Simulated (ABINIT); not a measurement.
NbAs2:

```
CELL_PARAMETERS angstrom
4.68400 -1.69800 0.00000
4.68400 1.69800 0.00000
-3.83093 0.00000 6.79326
ATOMIC_POSITIONS crystal
Nb 0.84260 0.84260 0.80350
Nb 0.15740 0.15740 0.19650
As 0.14000 0.14000 0.52800
As 0.86000 0.86000 0.47200
As 0.59410 0.59410 0.89160
As 0.40590 0.40590 0.10840
```

Base run:

```yaml
Program: ABINIT 10.8.3 (patched build)
Functional: PBEsol
Potentials_or_basis: JTH PAW PBE v2.0
Cutoff: 435 eV
k_mesh: 9 × 9 × 4
Occupations: fermi-dirac, width 0.05 eV
Spin: no spin polarisation
```

Its results: band gap on the k mesh none (metal or under the smearing width); pressure -2.5 GPa; largest force 0.202 eV/Å.

Question: The run is repeated on the same cell with these changes: functional from PBEsol to LDA; potentials or basis from JTH PAW PBE v2.0 to JTH PAW LDA v2.0. What comes out?

Answer: Band gap on the k mesh none (metal or under the smearing width); pressure -5.3 GPa; largest force 0.229 eV/Å.

Caveats: the PAW data sets were made with another functional, which shifts forces and pressure a little (some runs).

Wall times with 6 atoms in the input: LDA band structure, 3.6 min; PBEsol band structure, 3.7 min. They ran on 4 MPI ranks of Arm Neoverse V2. Launch command: `mpirun --bind-to none -np 4 abinit run.abi > log 2>&1`. Each time covers all that its run computed. The hosts were shared, so the times are rough.
